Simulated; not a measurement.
**How the field gradients follow the size of the cell in Mo2C**

Reference cell: a COD entry whose atoms were relaxed with PBE, the cell held.

Space group Pbcn (No. 60); a = 4.7350, b = 6.0250, c = 5.2100 Å.

```csv
site,Wyckoff,site symmetry,x,y,z
Mo,8d,1,0.2455,0.1221,0.0796
C,4c,.2.,0.0000,0.3770,0.2500
```

One atom of each set is listed.

All values are calculated (DFT, PBE, plane waves and PAW, scalar-relativistic, 420 eV cutoff, Γ-centred 9×7×9 k-points, Fermi–Dirac smearing 0.05 eV), not measured.

The cell is scaled uniformly, and the ions relax again at each size.

Task: How do the gradients (10²¹ V/m²) respond?

Result: 

```tsv
V/V₀	Mo V_zz (η)	C V_zz (η)
0.94	-6.72 (0.58)	0.20 (0.90)
0.96	-6.42 (0.57)	0.20 (0.98)
0.98	-6.15 (0.55)	-0.20 (0.96)
1.00	-5.89 (0.54)	-0.21 (0.89)
1.02	-5.67 (0.52)	-0.22 (0.79)
1.04	-5.46 (0.51)	-0.22 (0.72)
1.06	-5.23 (0.51)	-0.27 (0.53)
```

Logarithmic slopes d ln|V_zz|/d ln V over the series, for the sites that change steadily: Mo -2.1. Point charges on a uniformly scaled lattice would give −1; atoms that shift within the cell as it changes, and charge that moves in the bonds, make the difference.

The run finds no gap above 0.1 eV (a metal, or nearly one), so the gradients can move by 10 % or more with the k-mesh. Without spin–orbit coupling (the program notes it for Mo) the gradients can shift by some per cent, and by up to a factor of two, as the program warns. On some sites the largest principal value moves to another axis along the series, and the sign of V_zz can flip with it.

Timing: 7 timed runs behind this (inputs of 12 atoms) took 21 to 35 s of wall time each (median 24 s), on 4 threads of Intel Xeon 6975P-C (Granite Rapids). Launch command: `dft run input.yaml --threads 4 --pin off --max-ram 8192MiB --backend cpu --events-out ev --progress --plain --runs-dir out`. The hosts were shared with other jobs. The program was a development build.
